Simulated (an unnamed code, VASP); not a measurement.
# CoPtO2: VASP beside the unnamed code

```
Co Pt O
1.0
     1.42739    0.82411    5.96108
    -1.42739    0.82411    5.96108
     0.00000   -1.64821    5.96108
Co Pt O
1 1 2
Direct
  0.50000 0.50000 0.50000
  0.00000 0.00000 0.00000
  0.88765 0.88765 0.88765
  0.11235 0.11235 0.11235
```

Alike in both runs: functional PBE; k mesh 18 × 18 × 18; occupations gaussian, width 0.1 eV; no spin polarisation.

The unnamed code relaxed the structure, and its values are those at the end. VASP's run is a single point on that final structure, the one shown.

|  | VASP | unnamed code |
| --- | --- | --- |
| version | VASP 6.6.1 | unnamed code |
| potentials or method | VASP PAW PBE potentials, release 64 (Co, Pt, O) | scalar-relativistic, plane waves, PAW |
| plane-wave cutoff (eV) | 520 | 420 |
| valence electrons in the cell | 31 | 47 |

```tsv
	VASP	unnamed code	unnamed code less VASP
gap on the k mesh at the Fermi level (eV)	none	none	-
pressure (GPa)	0.1	0.0	-0.12
rms of the force components (eV/Å)	0.008	0.000	-0.0076
```

A gap of «none» marks a metal or a gap that the smearing closes. The two sets of potentials don't hold the same shells in valence.

Caveats: an odd number of electrons without spin polarisation forces a metal; a magnetic or distorted state may lie lower; the run has no spin polarisation; semilocal functionals often make such compounds metallic where correlation or magnetic order opens a gap, which also shifts bond lengths. The runs have no spin-orbit coupling, so splittings on Pt are missing. Spin polarisation is off, so any magnetic state and its effect on volume and gap are missing.

Run times:

|  | VASP | unnamed code |
| --- | --- | --- |
| wall time | not given | 278 s |
| run on | 1 core | 1 thread |
| processor | Intel Xeon 6975P-C (Granite Rapids) | Arm Neoverse V2 |
| launch command | `mpirun -np 1 vasp_std > vasp.out` | `dft run input.yaml --threads 1 --pin off --max-ram 2560MiB --backend cpu --events-out ev --progress --plain --runs-dir out` |

Each time is that of a single run on a host shared with other jobs, which can slow it. The unnamed code's time covers its whole relaxation, of 8 steps. The unnamed code was a development build.
